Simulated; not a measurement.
## Calculated with an electronic-structure code: LiTiS2, single run

The command:

```bash
dft run input.yaml --threads 1 --pin off --max-ram 2560MiB --backend cpu --events-out ev --progress --plain --runs-dir out
```

input.yaml:

```yaml
crystal:
  lattice:
    - [3.41863143, 0.0, 0.0]
    - [-1.70931572, 2.9606237, 0.0]
    - [0.0, 0.0, 5.71684576]
  atoms:
    - { symbol: Ti, position: [0.0, 0.0, 0.0] }
    - { symbol: S, position: [0.3333, 0.6667, 0.25] }
    - { symbol: S, position: [0.6667, 0.3333, 0.75] }
    - { symbol: Li, position: [0.0, 0.0, 0.5] }
  symmetry: { detect: false }
kpoints:
  mp_grid: { grid: [6, 6, 3], shift: [0, 0, 0] }
magnetization:
  noncollinear: true
  spin_orbit: true
scf:
  occupations: { method: cold, width: 0.0309 }
hamiltonian:
  pseudopotentials: { kind: paw_fr }
  xc: pbesol
  hubbard: { sites: [{ species: Ti, l: d, u_eff: 2.0 }], double_counting: amf }
basis:
  ecutwfc: 420
output:
  forces: true
  stress: true
  eigenvalues: true
```

Origin of the cell: a database entry, scaled a little.

Output (shortened):

```
SCF iter   1: F=—  HF=-4453.232748 eV  Δρ=5.55e-2  dr2=3.67e0  dr2_m=0.00e0 (ungated)  |M|=0.00e0 ∫|m|=0.00e0 μB
SCF iter   2: F=—  HF=-4452.826319 eV  S|Δr|=    0.00e0  Δρ=2.43e-2  dr2=6.13e-1  dr2_m=0.00e0 (ungated)  |M|=0.00e0 ∫|m|=0.00e0 μB  defer=202
SCF iter   3: F=—  HF=-4452.738760 eV  S|Δr|=    0.00e0  Δρ=1.44e-2  dr2=1.88e-1  dr2_m=0.00e0 (ungated)  |M|=0.00e0 ∫|m|=0.00e0 μB  defer=202
SCF iter   4: F=—  HF=-4452.698952 eV  S|Δr|=    0.00e0  Δρ=3.52e-3  dr2=9.13e-3  dr2_m=0.00e0 (ungated)  |M|=0.00e0 ∫|m|=0.00e0 μB  defer=202
SCF iter   5: F=—  HF=-4452.698735 eV  S|Δr|=    0.00e0  Δρ=8.34e-4  dr2=7.11e-4  dr2_m=0.00e0 (ungated)  |M|=0.00e0 ∫|m|=0.00e0 μB  defer=196
SCF iter   6: F=—  HF=-4452.698735 eV  S|Δr|=    0.00e0  Δρ=3.57e-4  dr2=1.07e-4  dr2_m=0.00e0 (ungated)  |M|=0.00e0 ∫|m|=0.00e0 μB  defer=196
SCF iter   7: F=—  HF=-4452.698727 eV  S|Δr|=    0.00e0  Δρ=5.24e-5  dr2=2.39e-6  dr2_m=0.00e0 (ungated)  |M|=0.00e0 ∫|m|=0.00e0 μB  defer=196
SCF iter   8: F=—  HF=-4452.698727 eV  S|Δr|=    0.00e0  Δρ=1.27e-5  dr2=1.30e-7  dr2_m=0.00e0 (ungated)  |M|=0.00e0 ∫|m|=0.00e0 μB  defer=196
SCF iter   9: F=-4452.698727 eV  HF=-4452.698727 eV  S|Δr|=    0.00e0  Δρ=3.77e-6  dr2=1.24e-8  dr2_m=0.00e0 (ungated)  |M|=0.00e0 ∫|m|=0.00e0 μB
SCF 1 converged in 9 iterations: F = -4452.698727 eV  dr2 = 1.24e-8
SCF converged after 9 iterations
Stability not checked: this state was not tested for a lower state beside it, because cold or Methfessel-Paxton smearing, or corrected tetrahedra, fill the levels in a way that the test cannot read (fill_not_monotonic; […]
Magnetization: |M| = 0.0000 μB,  M = (+0.0000, +0.0000, +0.0000) μB
Absolute magnetization: 0.0000 μB (∫|m|)
  site 0: m = (+0.0000, +0.0000, +0.0000) μB, |m| = 0.0000 μB  (R = 1.01 Å)
  site 1: m = (+0.0000, +0.0000, +0.0000) μB, |m| = 0.0000 μB  (R = 1.01 Å)
  site 2: m = (+0.0000, +0.0000, +0.0000) μB, |m| = 0.0000 μB  (R = 1.01 Å)
  site 3: m = (+0.0000, +0.0000, +0.0000) μB, |m| = 0.0000 μB  (R = 1.01 Å)
Free energy (F): -4452.698727 eV
Harris-Foulkes:  -4452.698727 eV  (|F-HF|=1.13e-8)
Internal energy: -4452.698699 eV  (E = F + TS)
E sigma→0 (E₀):  -4452.698718 eV
Entropy (-TS):   -0.000028 eV (-0.007 meV/atom)
Fermi energy:    9.998407 eV
--- Per-component energies (eV) ---
  E_band       = -242.090458
  E_kinetic    = 514.132537
  E_local      = -1422.665832  (includes V_loc(G=0)·N_el)
  E_nonlocal   = 32.553039
  E_hartree    = 570.372689
  E_xc         = -303.480949
  E_vxc        = -315.267630  (∫ρ·V_xc dr)
  E_hubbard    = -0.012386  (on-site DFT+U / exact-exchange correction)
  E_vhub       = -0.024771  (the Hubbard potential's part of the band-sum identity)
  E_paw        = -2210.322824  (= ΣΔE_a)
  E_vpaw       = -191.567298  (= ΣTr[D̂ρ^β])
  E_aug_tail   = 0.000130  (compensation charges beyond the density's cutoff)
  E_ewald      = -1633.539092
  E_core_change = 0.263989  (= ΣΔE_core)
  E_smearing   = -0.000028  (= −TS)
  Σ components = -4452.698727   (vs F -4452.698727, Δ=0.00e0)
DFT+U double counting: amf (around mean field; hamiltonian.hubbard.double_counting)
--- Hubbard shell moments (per corrected site; Tr N, ν in electrons; μ in μ_B) ---
  shell 0: Tr N=2.8950  μ_S=(+0.0000, -0.0000, +0.0000)  μ_L=(+0.0000, +0.0000, -0.0000)  μ=(+0.0000, +0.0000, -0.0000)  ν=0.0089 along (+0.500, +0.866, +0.000)
--- Forces (eV/Å), atoms counted from 1 ---
  atom   1  Ti     0.000000     0.000000     0.000007
  atom   2  S      0.001406    -0.000814    -0.146746
  atom   3  S     -0.001406     0.000814     0.146756
  atom   4  Li     0.000000     0.000000    -0.000015
  max |Σ_I F_I| component: 1.31e-6 eV/Å
--- Stress (GPa, compression-positive) ---
        0.617929      -0.004439       0.006071
       -0.004439       0.612705      -0.003509
        0.006071      -0.003509       8.429493
  P = ⅓ Tr σ = 3.2200 GPa (32.200 kbar)
Occupation matrices written to <dir>
```

Caveats: no moments, though an odd count or open d shells may carry them; the k mesh is coarse if the cell is a metal.

It ran for 19 s on 1 thread of Intel(R) Xeon(R) 6975P-C (Granite Rapids), on a shared host, peak memory 0.77 GiB, from the program's own first density.
